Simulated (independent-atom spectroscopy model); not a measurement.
**Li₂PdO₂: electron backscattering and penetration**

Material: Li₂PdO₂, density 4.859 g/cm³ (from a cell in the Crystallography Open Database). Monte Carlo simulation with 6000 electron tracks, free-atom Dirac elastic cross sections and the Joy-Luo stopping power; no straggling, secondaries or channelling.

Beam tilt 0° from the normal.

```
beam (keV)  backscatter coefficient  mean exit energy / beam energy  depth holding 99 % of tracks (nm)  median deposition depth (nm)  radius holding 90 % of exits (nm)
         3                     0.29                            0.69                                 91                            30                                 44
         5                     0.29                            0.69                                200                            65                                100
        20                     0.30                            0.68                               1900                           590                               1100
```

Run: 0.71 s of CPU time on 1 thread of Intel(R) Xeon(R) Processor @ 2.60GHz (shared host), peak memory 0.87 GiB.
